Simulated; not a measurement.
# La₂Zr₂O₇: ¹³⁹La NMR of the central transition

Cell: a Materials Project structure (computed, not necessarily an observed phase), taken as it stands.

```xyz
22
Lattice="0.0000 5.4035 5.4035 5.4035 0.0000 5.4035 5.4035 5.4035 0.0000" Properties=species:S:1:pos:R:3 pbc="T T T"
La    4.0526    4.0526    6.7544
La    4.0526    6.7544    4.0526
La    6.7544    4.0526    4.0526
La    6.7544    6.7544    6.7544
Zr    4.0526    4.0526    1.3509
Zr    4.0526    1.3509    4.0526
Zr    1.3509    4.0526    4.0526
Zr    1.3509    1.3509    1.3509
O     8.1053    8.1053    8.1053
O     5.4035    5.4035    5.4035
O     2.7018    0.4657    2.7018
O     5.4035    8.5710    5.4035
O     2.7018    2.7018    0.4657
O     0.4657    2.7018    2.7018
O     4.9378    2.7018    2.7018
O     2.7018    2.7018    4.9378
O     2.7018    4.9378    2.7018
O     8.5710    5.4035    5.4035
O     2.2361    5.4035    5.4035
O     5.4035    2.2361    5.4035
O     5.4035    5.4035    8.5710
O     5.4035    5.4035    2.2361
```

Atoms are numbered from 1 in the order listed; like atoms form one site, named after its first atom.

Computed with an electronic-structure code: DFT, r2SCAN, plane waves and PAW, scalar-relativistic, 500 eV cutoff, Γ-centred 4×4×4 k-points, Fermi–Dirac smearing 0.02 eV.

¹³⁹La has I = 7/2 and Q = 206.0 mb (Pyykkö 2018); at 11.7 T its Larmor frequency is ν₀ = 70.9 MHz (from the bare nuclear moment; shielding lowers the observed one by a per cent or two). Only the quadrupole interaction is simulated: positions count from each site's isotropic chemical shift, and shift anisotropy, dipolar and J coupling are left out.

Simulated pattern of one La site (static powder, Gaussian broadening 60 kHz):

offset (kHz), height and a bar:
```
   -814.3          2 
   -772.2         34 ##########
   -730.1        100 ##############################
   -688.1         83 #########################
   -646.0         59 ##################
   -604.0         48 ##############
   -561.9         43 #############
   -519.9         39 ############
   -477.8         36 ###########
   -435.8         34 ##########
   -393.7         33 ##########
   -351.7         32 #########
   -309.6         31 #########
   -267.6         30 #########
   -225.5         29 #########
   -183.4         29 #########
   -141.4         29 ########
    -99.3         29 ########
    -57.3         29 ########
    -15.2         27 ########
     26.8         24 #######
     68.9         23 #######
    110.9         24 #######
    153.0         26 #######
    195.0         28 ########
    237.1         30 #########
    279.1         34 ##########
    321.2         41 ############
    363.3         59 #################
    405.3         71 #####################
    447.4         24 #######
    489.4          1
```

Q: Which |C_Q| and η does the pattern imply?

A: The pattern spans 1160 kHz before broadening and its centre of gravity is at -223 kHz, which fixes P_Q; the places of the horns and steps fix η. That gives P_Q = 78.7 MHz, |C_Q| = 78.7 MHz and η = 0.00. The sign of C_Q can't be read from the pattern.

An axis of threefold or higher order runs through La, so V_zz lies along it and η is zero.

Without spin–orbit coupling (the program notes it for La) the gradients can shift by some per cent, and by up to a factor of two, as the program warns.

Hardware: 1 thread of Intel Xeon Platinum 8259CL CPU @ 2.50GHz (Skylake/Cascade Lake) (x86_64; 16 cores open to the job, memory cap 2.5 GiB, no GPU), a shared host with a load of 0.3 a core. Wall time 62 s, CPU time 62 s, peak memory 1.7 GiB.
